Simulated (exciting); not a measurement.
# TiPd (Pm-3m) in exciting: reference runs

Reference runs on TiPd: the cell as given.

Program: exciting sodium. These are calculated values, not measurements. Logs are shortened: lines on timing, memory, paths and dates and some standing lists are left out, and cuts for length are marked.

## Step 1: Starting point

Symmetry: Pm-3m, No. 221, cubic system. Conventional cell: a = 3.180 Å, b = 3.180 Å, c = 3.180 Å, α = 90.00°, β = 90.00°, γ = 90.00°. Around Pd (site symmetry m-3m) lie 8 Ti at 2.75 Å. Ti (site symmetry m-3m) has 8 Pd at 2.75 Å as nearest neighbours.

## Step 2: Single point, PBEsol

input.xml reads:

```xml
<input>
  <title>TiPd</title>
  <structure speciespath="./" tshift="false">
    <crystal scale="1">
      <basevect>6.009329076310 0.000000000000 0.000000000000</basevect>
      <basevect>0.000000000000 6.009329076310 0.000000000000</basevect>
      <basevect>0.000000000000 0.000000000000 6.009329076310</basevect>
    </crystal>
    <species speciesfile="Pd.xml" rmt="2.3">
      <atom coord="0.000000000000 0.000000000000 0.000000000000"/>
    </species>
    <species speciesfile="Ti.xml" rmt="2">
      <atom coord="0.500000000000 0.500000000000 0.500000000000"/>
    </species>
  </structure>
  <groundstate do="fromscratch" ngridk="8 8 8" rgkmax="9" gmaxvr="14" lmaxapw="10" lmaxmat="10" lmaxvr="8" xctype="GGA_PBE_SOL" stype="Fermi Dirac" swidth="0.00183747" nempty="18" ValenceRelativity="iora*" epsengy="1e-05" epspot="1e-05" maxscl="60" tforce="true" outputlevel="normal"/>
</input>
```

Potentials or basis: all-electron LAPW+lo, shipped species files, valence relativity iora*.

On the command line:

```bash
$ OMP_NUM_THREADS=1 exciting_smp
```

INFO.OUT:

```text
================================================================================
EXCITING SODIUM started
[... 10 lines left out ...]

 Lattice vectors (cartesian) :
      6.0093290763      0.0000000000      0.0000000000
      0.0000000000      6.0093290763      0.0000000000
      0.0000000000      0.0000000000      6.0093290763

 Reciprocal lattice vectors (cartesian) :
      1.0455718479      0.0000000000      0.0000000000
      0.0000000000      1.0455718479      0.0000000000
      0.0000000000      0.0000000000      1.0455718479

 Unit cell volume                           :     217.0091076234
 Brillouin zone volume                      :       1.1430405671

 Species :    1 (Pd)
     parameters loaded from                 :    Pd.xml
     name                                   :    palladium
     nuclear charge                         :     -46.00000000
     electronic charge                      :      46.00000000
     atomic mass                            :  193991.79260000
     muffin-tin radius                      :       2.30000000
     # of radial points in muffin-tin       :     350

     atomic positions (lattice) :
       1 :   0.00000000  0.00000000  0.00000000

 Species :    2 (Ti)
     parameters loaded from                 :    Ti.xml
     name                                   :    titanium
     nuclear charge                         :     -22.00000000
     electronic charge                      :      22.00000000
     atomic mass                            :   87256.20311000
     muffin-tin radius                      :       2.00000000
     # of radial points in muffin-tin       :     350

     atomic positions (lattice) :
       1 :   0.50000000  0.50000000  0.50000000

 Total number of atoms per unit cell        :       2

 Spin treatment                             :    spin-unpolarised

 Number of Bravais lattice symmetries       :      48
 Number of crystal symmetries               :      48

 k-point grid                               :       8    8    8
 Total number of k-points                   :      35
 k-point set is reduced with crystal symmetries

 R^MT_min * |G+k|_max (rgkmax)              :       9.00000000
 Species with R^MT_min                      :       2 (Ti)
 Maximum |G+k| for APW functions            :       4.50000000
 Maximum |G| for potential and density      :      14.00000000

 G-vector grid sizes                        :      27    27    27
 Total number of G-vectors                  :   10059

 Maximum angular momentum used for
     APW functions                          :      10
     computing H and O matrix elements      :      10
     potential and density                  :       8
     inner part of muffin-tin               :       2

 Total nuclear charge                       :     -68.00000000
 Total electronic charge                    :      68.00000000
 Total core charge                          :      38.00000000
 Total valence charge                       :      30.00000000

 Number of empty states                     :      18
 Total number of valence states             :      34

 Maximum Hamiltonian size                   :     382
 Maximum number of plane-waves              :     356
 Total number of local-orbitals             :      26

 Exchange-correlation type                  :      22
     PBEsol, Phys. Rev. Lett. 100, 136406 (2008)
     Generalised gradient approximation (GGA)

[... 20 lines left out ...]
+ SCF iteration number :    1                                                  +
++++++++++++++++++++++++++++++++++++++++++++++++++++++++++++++++++++++++++++++++
 Total energy                               :     -5847.50242163
 _______________________________________________________________
 Fermi energy                               :         0.40506871
 Kinetic energy                             :      6158.03155320
 Coulomb energy                             :    -11823.87190425
 Exchange energy                            :      -177.79496107
 Correlation energy                         :        -3.86710951

 DOS at Fermi energy (states/Ha/cell)       :       168.76012746

 Electron charges :
     core                                   :        38.00000000
     core leakage                           :         0.00000014
     valence                                :        30.00000000
     interstitial                           :         5.29657924
     charge in muffin-tin spheres :
                  atom     1    Pd          :        41.90344698
                  atom     2    Ti          :        20.79997378
     total charge in muffin-tins            :        62.70342076
     total charge                           :        68.00000000

++++++++++++++++++++++++++++++++++++++++++++++++++++++++++++++++++++++++++++++++
+ SCF iteration number :    2                                                  +
++++++++++++++++++++++++++++++++++++++++++++++++++++++++++++++++++++++++++++++++
 Total energy                               :     -5928.42681576
 _______________________________________________________________
 Fermi energy                               :         0.40869754
 Kinetic energy                             :      6107.82210982
 Coulomb energy                             :    -11852.74700956
 Exchange energy                            :      -179.61563699
 Correlation energy                         :        -3.88627903

 DOS at Fermi energy (states/Ha/cell)       :         9.32533327

 Electron charges :
     core                                   :        38.00000000
     core leakage                           :         0.00000012
     valence                                :        30.00000000
     interstitial                           :         4.03307024
     charge in muffin-tin spheres :
                  atom     1    Pd          :        45.60167351
                  atom     2    Ti          :        18.36525625
     total charge in muffin-tins            :        63.96692976
     total charge                           :        68.00000000
[... 470 lines left out ...]
++++++++++++++++++++++++++++++++++++++++++++++++++++++++++++++++++++++++++++++++
+ SCF iteration number :   19                                                  +
++++++++++++++++++++++++++++++++++++++++++++++++++++++++++++++++++++++++++++++++
 Total energy                               :     -5897.52098170
 _______________________________________________________________
 Fermi energy                               :         0.37558038
 Kinetic energy                             :      6128.13027085
 Coulomb energy                             :    -11842.75082429
 Exchange energy                            :      -179.02329614
 Correlation energy                         :        -3.87713212

 DOS at Fermi energy (states/Ha/cell)       :        97.06390808

 Electron charges :
     core                                   :        38.00000000
     core leakage                           :         0.00000013
     valence                                :        30.00000000
     interstitial                           :         4.24651437
     charge in muffin-tin spheres :
                  atom     1    Pd          :        44.32271128
                  atom     2    Ti          :        19.43077435
     total charge in muffin-tins            :        63.75348563
     total charge                           :        68.00000000

 RMS change in effective potential (target) :  0.562255E-08  ( 0.100000E-04)
 Absolute change in total energy   (target) :  0.297711E-06  ( 0.100000E-04)
 Charge distance                   (target) :  0.797823E-09  ( 0.100000E-04)
 Abs. change in max-nonIBS-force   (target) :   0.00000      ( 0.500000E-04)

++++++++++++++++++++++++++++++++++++++++++++++++++++++++++++++++++++++++++++++++
| Convergency criteria checked for the last 2 iterations                       +
| Convergence targets achieved. Performing final SCF iteration                 +
++++++++++++++++++++++++++++++++++++++++++++++++++++++++++++++++++++++++++++++++
 Total energy                               :     -5897.52098160
 _______________________________________________________________
 Fermi energy                               :         0.37558038
 Kinetic energy                             :      6128.13027133
 Coulomb energy                             :    -11842.75082467
 Exchange energy                            :      -179.02329614
 Correlation energy                         :        -3.87713212

 DOS at Fermi energy (states/Ha/cell)       :        97.06391821

 Electron charges :
     core                                   :        38.00000000
     core leakage                           :         0.00000013
     valence                                :        30.00000000
     interstitial                           :         4.24651442
     charge in muffin-tin spheres :
                  atom     1    Pd          :        44.32271128
                  atom     2    Ti          :        19.43077430
     total charge in muffin-tins            :        63.75348558
     total charge                           :        68.00000000

++++++++++++++++++++++++++++++++++++++++++++++++++++++++++++++++++++++++++++++++
+ Self-consistent loop stopped                                                 +
++++++++++++++++++++++++++++++++++++++++++++++++++++++++++++++++++++++++++++++++
 STATE.OUT is written

--------------------------------------------------------------------------------
- Writing atomic positions and forces                                          -
--------------------------------------------------------------------------------

 Atomic positions (lattice) :
 atom     1  Pd  :     0.00000000    0.00000000    0.00000000
 atom     2  Ti  :     0.50000000    0.50000000    0.50000000

 Total atomic forces including IBS (cartesian) :
 atom     1  Pd  :     0.00000000    0.00000000    0.00000000
 atom     2  Ti  :     0.00000000   -0.00000000    0.00000000

 Atomic force components including IBS (cartesian) :
 atom     1  Pd  :    -0.00000000    0.00000000   -0.00000000   HF force
                 :     0.00000000   -0.00000000   -0.00000000   core correction
                 :    -0.00000000    0.00000000   -0.00000000   IBS correction
 atom     2  Ti  :     0.00000000    0.00000000    0.00000000   HF force
                 :    -0.00000000    0.00000000    0.00000000   core correction
                 :     0.00000000    0.00000000    0.00000000   IBS correction

********************************************************************************
[... 7 lines left out ...]
| EXCITING SODIUM stopped                                                      =
================================================================================
```

Run time: 2 min. Hardware: 1 thread of Arm Neoverse V2, shared host; peak memory 0.13 GiB.

Results:

* Free energy: -160479.7504 eV
* Band gap on the k mesh: none (metal or under the smearing width)
* All electrons inside the program's atomic spheres: Pd 44.32; Ti 19.43 (radii Pd 2.3, Ti 2.0 bohr)

Levels at points of the mesh, in eV from the Fermi level:
| k point | band 12 | band 13 | band 14 | band 15 | band 16 | band 17 | band 18 | band 19 |
| --- | --- | --- | --- | --- | --- | --- | --- | --- |
| (0.00, 0.00, 0.00) | -2.97 | -2.97 | -2.97 | 0.48 | 0.48 | 2.15 | 2.15 | 2.15 |
| (0.50, 0.00, 0.00) | -3.27 | -3.27 | -2.58 | -0.82 | -0.53 | 0.39 | 0.39 | 1.55 |
| (0.50, 0.50, 0.00) | -3.90 | -1.89 | -0.70 | 0.49 | 0.49 | 0.90 | 2.19 | 2.19 |
| (0.50, 0.50, 0.50) | -1.85 | -1.85 | -1.65 | -1.65 | -1.65 | 2.34 | 2.34 | 6.74 |

Caveat: the log's total energy holds no entropy term; the free energy is that total less TS from the occupations.
